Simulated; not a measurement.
GdB₂ (P6/mmm); U = 4 eV on Gd f.

```xyz
3
Lattice="3.3150 0.0000 0.0000 -1.6575 2.8709 0.0000 0.0000 0.0000 3.9360" Properties=species:S:1:pos:R:3 pbc="T T T"
Gd    0.0000    0.0000    0.0000
B     0.0000    1.9139    1.9680
B     1.6575    0.9570    1.9680
```

The source of the geometry is a structure as deposited in COD; atoms and cell stay fixed.

Settings: PBE, 12×12×9 k mesh, Fermi–Dirac smearing of 0.03 eV. LAPW is all-electron LAPW. Site moments are integrated in spheres about the atoms. Start moments (μB): Gd1 7. DFT+U (Dudarev's form): U = 4.0 eV on Gd f.

The self-consistent cycle went as follows.

| iteration | Harris–Foulkes energy less the last (meV) | density residual (eV) | M (μB) | ∫|m| (μB) |
| --- | --- | --- | --- | --- |
| 1 | -821.370 | 2.6e+00 | 7.0811 | 7.1387 |
| 2 | -424.225 | 1.5e+00 | 7.1055 | 7.1698 |
| 3 | -15.934 | 1.2e-01 | 7.1956 | 7.2611 |
| 4 | -13.337 | 8.0e-03 | 7.2523 | 7.3216 |
| 5 | 0.281 | 2.5e-03 | 7.2740 | 7.3459 |
| 6 | 0.140 | 3.4e-04 | 7.2894 | 7.3642 |
| 7 | -0.002 | 2.8e-05 | 7.3030 | 7.3786 |
| 8 | 0.000 | 3.3e-06 | 7.3056 | 7.3813 |
| 9 | 0.000 | 2.0e-07 | 7.3057 | 7.3812 |
| 10 | 0.000 | 2.3e-08 | 7.3056 | 7.3812 |

Site moments (μB): Gd1 7.16, B2 -0.01, B3 -0.01. Cell moment 7.31 μB.

Spin–orbit coupling is left out although heavy atoms are present. With open f shells a run can end in a state that isn't the lowest. None of this fixes the real material's magnetic order: only patterns that fit the cell were computed, at zero temperature, with a functional that can overstate moments.

The run behind this (3 atoms in its input) took 28 s of wall time on 2 threads of Arm Neoverse V2, with a peak memory of 0.73 GiB. Command: `dft run input.yaml --threads 2 --pin off --max-ram 6144MiB --backend cpu --events-out ev --progress --plain --runs-dir out`. The host was shared, and the program was a development build.
